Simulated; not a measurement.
A plane-wave run on BaZn$_{2}$P$_{2}$

input.yaml

```yaml
crystal:
  lattice:
    - [0.0, 4.076086, 0.0]
    - [4.076086, 0.0, 0.0]
    - [2.038043, 2.038043, -6.707946]
  atoms:
    - { symbol: Ba, position: [0.0, 0.0, 0.0] }
    - { symbol: P, position: [0.3607, 0.3607, 0.2786] }
    - { symbol: P, position: [0.6393, 0.6393, 0.7214] }
    - { symbol: Zn, position: [0.75, 0.25, 0.5] }
    - { symbol: Zn, position: [0.25, 0.75, 0.5] }
  symmetry: { tolerance: 0.0003 }
kpoints:
  mp_grid: { grid: [6, 6, 6], shift: [0, 0, 0] }
  band_path:
    path:
      - [0.0, 0.0, 0.0]
      - [0.5, 0.5, 0.5]
      - [0.5, 0.5, 0.25]
      - [0.0, 0.5, 0.0]
      - [0.0, 0.0, 0.0]
      - [0.0, 0.0, -0.5]
      - [0.0, 0.45384513, -0.27307744]
      - [0.0, 0.54615487, 0.27307744]
      - [0.0, 0.0, 0.0]
      - [0.5, 0.5, 0.5]
      - [0.45384513, 0.54615487, 0.5]
    npoints: 6
magnetization:
  noncollinear: true
  spin_orbit: true
scf:
  occupations: { method: fermi_dirac, width: 0.1315 }
  lower_state_search: "off"
  max_iter: 200
hamiltonian:
  pseudopotentials: { kind: paw_fr }
  xc: pbe
basis:
  ecutwfc: 420
  fft_grid_basis: typed
output:
  forces: true
  stress: true
  eigenvalues: true
  bader: true
  populations: true
  elf: true
  write_potential: true
  volumetric_format: npy
  dos:
    e_range: [-12, 8]
    de: 0.05
    projected: { site_lists: { Ba: [Ba], P: [P], Zn: [Zn] } }
    method: { smearing: { sigma: 0.1, scheme: gaussian } }
checkpoint:
  read: saved_state
```

The saved state is an earlier solution for the same cell, perhaps on another mesh. The state carries no moments; the state need not be the lowest.

Excerpt of what it printed:

```
Pseudopotentials: kind: paw_fr
Pseudopotential: Ba, paw_fr, valence charge 10, recommended cutoff 420 eV (normal), Ba.paw#standard-fr
Pseudopotential: P, paw_fr, valence charge 5, recommended cutoff 420 eV (normal), P.paw#standard-fr
Pseudopotential: Zn, paw_fr, valence charge 12, recommended cutoff 420 eV (normal), Zn.paw#standard-fr
Functional definition: PBE
  exchange = pbe_x(kappa = kappa, mu = beta*pi^2/3)
  correlation = pbe_c(beta = beta)
Crystal: 5 atoms, lattice volume = 111.449 Å³
Basis set: ecut = 420 eV, 2211 PW (Γ), exchange–correlation on 60×60×100 points (8 copies of the dense FFT grid, shifted against one another)
Bands: 54, of which v1, the nominal top of the filled ones, is band 44 counted from 1 (43 counted from 0)
Symmetry: 16 space group operations + 16 with time reversal
Magnetic group: BNS 139.532 (UNI 1192), of the structure as read, at distance tolerance 1.4e-3 Å
k-points: 30 of 216
Initial density: read from a saved state, or passed on in memory by an earlier SCF of this step, an earlier step, the calling program or the single point that the run made first
Functional: x = pbe(κ = 0.804, μ = 0.2195), c = pbe(β = 0.0667)
SCF iter   1: F=—  Δρ=1.16e-3  dr2=1.00e-3  dr2_m=0.00e0 (ungated)  |M|=0.00e0 ∫|m|=0.00e0 μB
SCF iter   2: F=—  Δρ=8.33e-4  dr2=6.03e-4  dr2_m=0.00e0 (ungated)  |M|=0.00e0 ∫|m|=0.00e0 μB
SCF iter   3: F=—  Δρ=1.77e-4  dr2=4.04e-5  dr2_m=0.00e0 (ungated)  |M|=0.00e0 ∫|m|=0.00e0 μB
SCF iter   4: F=—  Δρ=1.09e-4  dr2=1.94e-5  dr2_m=0.00e0 (ungated)  |M|=0.00e0 ∫|m|=0.00e0 μB
SCF iter   5: F=—  Δρ=2.70e-5  dr2=1.74e-6  dr2_m=0.00e0 (ungated)  |M|=0.00e0 ∫|m|=0.00e0 μB
SCF iter   6: F=—  Δρ=9.27e-6  dr2=1.46e-7  dr2_m=0.00e0 (ungated)  |M|=0.00e0 ∫|m|=0.00e0 μB
SCF iter   7: F=-14107.2457 eV  Δρ=2.01e-6  dr2=6.44e-9  dr2_m=0.00e0 (ungated)  |M|=0.00e0 ∫|m|=0.00e0 μB
Magnetization: |M| = 0.0000 μB,  M = (+0.0000, +0.0000, +0.0000) μB
Absolute magnetization: 0.0000 μB (∫|m|)
  site 0: m = (+0.0000, +0.0000, +0.0000) μB, |m| = 0.0000 μB  (R = 1.42 Å)
  site 1: m = (+0.0000, +0.0000, +0.0000) μB, |m| = 0.0000 μB  (R = 1.04 Å)
  site 2: m = (+0.0000, +0.0000, +0.0000) μB, |m| = 0.0000 μB  (R = 1.04 Å)
  site 3: m = (+0.0000, +0.0000, +0.0000) μB, |m| = 0.0000 μB  (R = 1.04 Å)
  site 4: m = (+0.0000, +0.0000, +0.0000) μB, |m| = 0.0000 μB  (R = 1.04 Å)
Free energy (F): -14107.2457 eV
Harris-Foulkes:  -14107.2457 eV  (|F-HF|=1.09e-11)
Internal energy: -14107.2276 eV  (E = F + TS)
E sigma→0 (E₀):  -14107.2366 eV
Entropy (-TS):   -0.0181 eV (-3.629 meV/atom)
Fermi energy:    8.8513 eV
--- Forces (eV/Å), atoms counted from 1 ---
  atom   1  Ba     0.0000     0.0000     0.0000
  atom   2  P      0.0000     0.0000    -0.2081
  atom   3  P      0.0000     0.0000     0.2081
  atom   4  Zn     0.0000     0.0000     0.0000
  atom   5  Zn     0.0000     0.0000     0.0000
--- Stress (GPa, compression-positive) ---
       -2.0813       0.0000       0.0000
        0.0000      -2.0813       0.0000
        0.0000       0.0000      -2.2541
  P = ⅓ Tr σ = -2.1389 GPa (-21.389 kbar)
--- Löwdin populations: 5 sites ---
  site symbol       q [e]
     0     Ba      8.3987
     1      P      6.5358
     2      P      6.5358
     3     Zn     10.8351
     4     Zn     10.8351
  spilling = 0.0195 (of n_electrons = 44.0000)
```

Origin: a database entry at a rescaled volume.

The run behind this (5 atoms in its input) took 72 s on 2 threads (processor not recorded). The program was a development build.
